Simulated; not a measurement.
This script for a reaction energy of KZnF3 from KF and ZnF2 with the Python package of the program (0.2.0) holds a mistake.

`kznf3.py`
```python
# -*- coding: utf-8 -*-
"""Reaction energy of KZnF3 from KF and ZnF2, after relaxing atoms and volume at fixed cell shape."""

from collections import Counter

import dft as az
import numpy as np

MESH = (4, 4, 4)
KSPACING = 0.3
SMEARING = "fixed"


def compute(name, crystal):
    calc = (
        crystal.calculation()
        .functional(az.Functional.PBESOL)
        .basis(35 * az.Ry)
        .kpoints(*MESH, spacing=KSPACING)
        .occupations(SMEARING)
        .stress()
    )
    calc = calc.relax(force_tolerance=0.01, max_steps=30, fix_cell=["shape"])
    return calc.run(threads=1, backend="cpu")


def counts(outcome):
    return Counter(site.symbol for site in outcome.lattice.sites)


def volume_per_atom(outcome):
    return abs(np.linalg.det(outcome.lattice.cell_ang)) / len(outcome.lattice.sites)

phases = {}
kznf3_pm_3m = (
    az.Lattice.cubic(4.05)
    .space_group(221)
    .atom("K", (0.0, 0.0, 0.0))
    .atom("Zn", (0.5, 0.5, 0.5))
    .atom("F", (0.5, 0.5, 0.0))
)
phases["KZnF3 Pm-3m"] = kznf3_pm_3m
kf_fm_3m = (
    az.Lattice.fcc(5.3437)
    .space_group(225)
    .atom("K", (0.0, 0.0, 0.0))
    .atom("F", (0.5, 0.0, 0.0))
    .primitive()
)
phases["KF Fm-3m"] = kf_fm_3m
znf2_p4_2_mnm = (
    az.Lattice.from_parameters(4.7048, 4.7048, 3.1338, alpha=90, beta=90, gamma=90)
    .space_group(136, hermann_mauguin="P42/mnm")
    .atom("Zn", (0.0, 0.0, 0.0))
    .atom("F", (0.3024, 0.3024, 0.0))
)
phases["ZnF2 P4_2/mnm"] = znf2_p4_2_mnm

done = {name: compute(name, crystal) for name, crystal in phases.items()}

# cells of each reactant that make one cell of the product
elements = sorted(counts(done["KZnF3 Pm-3m"]))
matrix = np.array([[counts(done[name])[e] for name in ("KF Fm-3m", "ZnF2 P4_2/mnm")] for e in elements], float)
x = np.linalg.lstsq(matrix, [counts(done["KZnF3 Pm-3m"])[e] for e in elements], rcond=None)[0]
energy = done["KZnF3 Pm-3m"].report["energy_sigma0_ev"] - sum(k * done[name].report["energy_sigma0_ev"] for k, name in zip(x, ("KF Fm-3m", "ZnF2 P4_2/mnm")))
n = len(done["KZnF3 Pm-3m"].lattice.sites)
before = sum(k * len(done[name].lattice.sites) * volume_per_atom(done[name]) for k, name in zip(x, ("KF Fm-3m", "ZnF2 P4_2/mnm"))) / n
print(f"{x[0]:.3f} cells of KF Fm-3m + {x[1]:.3f} cells of ZnF2 P4_2/mnm -> 1 cell of KZnF3 Pm-3m")
print(f"reaction energy {1000 * energy / n:+.1f} meV/atom ({96.4853 * energy / n:+.2f} kJ per mole of atoms)")
print(f"volume per atom {before:.3f} -> {volume_per_atom(done['KZnF3 Pm-3m']):.3f} A^3")
```

Running `python kznf3.py` prints:
```text
Traceback (most recent call last):
  File "kznf3.py", line 59, in <module>
    done = {name: compute(name, crystal) for name, crystal in phases.items()}
                  ~~~~~~~^^^^^^^^^^^^^^^
  File "kznf3.py", line 16, in compute
    crystal.calculation()
    ~~~~~~~~~~~~~~~~~~~~~
    .functional(az.Functional.PBESOL)
    ~~~~~~~~~~~~~~~~~~~~~~~~~~~~~~~~~
    .basis(35 * az.Ry)
    ~~~~~~~~~~~~~~~~~~
    .kpoints(*MESH, spacing=KSPACING)
    ~~~~~~~~^^^^^^^^^^^^^^^^^^^^^^^^^
  ...
dft.errors.InputError: .kpoints(mesh=…, spacing=…): a call gives one of these, and each replaces what the others stated  [kpoints.mp_grid]
```
(Library frames cut from the traceback.)

Why does it end like this?

The fault: mesh divisions and a spacing exclude each other. The correction:

The script, `kznf3.py`:
```python
# -*- coding: utf-8 -*-
"""Reaction energy of KZnF3 from KF and ZnF2, after relaxing atoms and volume at fixed cell shape."""

from collections import Counter

import dft as az
import numpy as np

KSPACING = 0.3
SMEARING = "fixed"


def compute(name, crystal):
    calc = (
        crystal.calculation()
        .functional(az.Functional.PBESOL)
        .basis(35 * az.Ry)
        .kpoints(spacing=KSPACING)
        .occupations(SMEARING)
        .stress()
    )
    calc = calc.relax(force_tolerance=0.01, max_steps=30, fix_cell=["shape"])
    return calc.run(threads=1, backend="cpu")


def counts(outcome):
    return Counter(site.symbol for site in outcome.lattice.sites)


def volume_per_atom(outcome):
    return abs(np.linalg.det(outcome.lattice.cell_ang)) / len(outcome.lattice.sites)

phases = {}
kznf3_pm_3m = (
    az.Lattice.cubic(4.05)
    .space_group(221)
    .atom("K", (0.0, 0.0, 0.0))
    .atom("Zn", (0.5, 0.5, 0.5))
    .atom("F", (0.5, 0.5, 0.0))
)
phases["KZnF3 Pm-3m"] = kznf3_pm_3m
kf_fm_3m = (
    az.Lattice.fcc(5.3437)
    .space_group(225)
    .atom("K", (0.0, 0.0, 0.0))
    .atom("F", (0.5, 0.0, 0.0))
    .primitive()
)
phases["KF Fm-3m"] = kf_fm_3m
znf2_p4_2_mnm = (
    az.Lattice.from_parameters(4.7048, 4.7048, 3.1338, alpha=90, beta=90, gamma=90)
    .space_group(136, hermann_mauguin="P42/mnm")
    .atom("Zn", (0.0, 0.0, 0.0))
    .atom("F", (0.3024, 0.3024, 0.0))
)
phases["ZnF2 P4_2/mnm"] = znf2_p4_2_mnm

done = {name: compute(name, crystal) for name, crystal in phases.items()}

# cells of each reactant that make one cell of the product
elements = sorted(counts(done["KZnF3 Pm-3m"]))
matrix = np.array([[counts(done[name])[e] for name in ("KF Fm-3m", "ZnF2 P4_2/mnm")] for e in elements], float)
x = np.linalg.lstsq(matrix, [counts(done["KZnF3 Pm-3m"])[e] for e in elements], rcond=None)[0]
energy = done["KZnF3 Pm-3m"].report["energy_sigma0_ev"] - sum(k * done[name].report["energy_sigma0_ev"] for k, name in zip(x, ("KF Fm-3m", "ZnF2 P4_2/mnm")))
n = len(done["KZnF3 Pm-3m"].lattice.sites)
before = sum(k * len(done[name].lattice.sites) * volume_per_atom(done[name]) for k, name in zip(x, ("KF Fm-3m", "ZnF2 P4_2/mnm"))) / n
print(f"{x[0]:.3f} cells of KF Fm-3m + {x[1]:.3f} cells of ZnF2 P4_2/mnm -> 1 cell of KZnF3 Pm-3m")
print(f"reaction energy {1000 * energy / n:+.1f} meV/atom ({96.4853 * energy / n:+.2f} kJ per mole of atoms)")
print(f"volume per atom {before:.3f} -> {volume_per_atom(done['KZnF3 Pm-3m']):.3f} A^3")
```

With that change:

`python kznf3.py` gives:
```text
1.000 cells of KF Fm-3m + 0.500 cells of ZnF2 P4_2/mnm -> 1 cell of KZnF3 Pm-3m
reaction energy -92.9 meV/atom (-8.96 kJ per mole of atoms)
volume per atom 14.437 -> 13.308 A^3
```

Atoms and volume are relaxed with the cell's shape held, which in cells of lower than cubic symmetry can hide stresses and shift volumes. The cells come from databases of deposited and of computed structures, and not all need be stable phases. The reactants and the product are the structures named, not necessarily the lowest of each compound, so sign and change of volume hang on that choice. A semilocal functional's error on such energies is often 0.05 to 0.1 eV an atom, and 0.1 to 0.3 eV against gases such as O2 or F2. Hardware and time: 27 s on 1 thread of Arm Neoverse V1, with other jobs on the host, peak memory 0.45 GiB.
